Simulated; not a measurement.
**Kick test of a cell of GePt3**

It was relaxed at this level from a Materials Project cell.

The calculation used DFT PBE, scalar-relativistic, plane waves, PAW. Plane waves to 420 eV, a k mesh through Γ of 8×8×10 on the computed 8-atom cell and Gaussian smearing (0.10 eV); no spin polarisation.

The cell below (8 atoms, space group C2/m (No. 12)) is relaxed within its symmetry.

```xyz
8
Lattice="3.9787 -3.9719 0.0016 3.9787 3.9719 0.0016 -3.8561 0.0000 3.9743" Properties=species:S:1:pos:R:3 pbc="T T T"
Ge    0.2474    0.0000    1.9784
Ge    3.8538    0.0000    1.9992
Pt    2.0506    1.8540    1.9888
Pt    2.0506   -1.8540    1.9888
Pt    5.5451    0.0000    0.2014
Pt   -1.4439    0.0000    3.7762
Pt    3.9787   -2.4020    0.0016
Pt    3.9787    2.4020    0.0016
```

For the test it was strained at random (σ = 1.5 % a component), the atoms were moved at random (σ = 0.10 Å), and all was relaxed again on a coarse 6×6×6 mesh (in the run’s order of axes) with 0.20 eV smearing, with no symmetry imposed.

These runs have no spin–orbit coupling, which can matter for Pt.

Question: Is the structure stable against such a distortion?

Answer: It returns, within 1 meV/atom of the unmoved cell on that mesh and with the same symmetry when read at 0.1 Å. No instability shows in this cell; modes of other wave vectors, which need another repeat, aren't tested.

Wall time of the runs with 8 atoms in the input, where recorded: PBE single point, 7.1 s; PBE cell relaxation (2 runs), 97 s to 2 min each. They ran on 4 threads of Intel Xeon Platinum 8488C (Sapphire Rapids). This isn't a like-for-like benchmark. The hosts were shared, so the times are rough. The program was a development build.
